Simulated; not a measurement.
# Relativistic treatment of AgO

```
CELL_PARAMETERS angstrom
0.00000 2.40800 2.40800
2.40800 0.00000 2.40800
2.40800 2.40800 0.00000
ATOMIC_POSITIONS crystal
Ag 0.00000 0.00000 0.00000
O 0.75000 0.75000 0.75000
```

Atom numbers follow the list: Ag1, O2.

Conventional cell: a = 4.816 Å, b = 4.816 Å, c = 4.816 Å, α = 90.00°, β = 90.00°, γ = 90.00°. Around Ag (atom 1) lie 4 O at 2.09 Å. O (atom 2) has 4 Ag at 2.09 Å as nearest neighbours.

The cell comes from COD entry 7109246, which wasn't checked; take it as a given geometry.

One fixed cell is solved with PBE by all-electron LAPW under different relativistic treatments. Pressure is positive in compression.

The runs use a Γ-centred 10×10×10 k mesh, Fermi–Dirac smearing of 0.02 eV, basis error target 0.5 meV/atom, no spin polarisation.

| setting | P (GPa) |
| --- | --- |
| scalar-relativistic | 18.04 |
| non-relativistic | 22.66 |
| with spin–orbit coupling | 17.98 |
| scalar-relativistic, point nuclei | 18.04 |
| scalar-relativistic, inner shells corrected to Dirac | 18.05 |

Run times: 5 timed runs behind this (inputs of 2 atoms) took 16 s to 1.7 min of wall time each (median 22 s), on one thread (processor not recorded). The program was a development build.
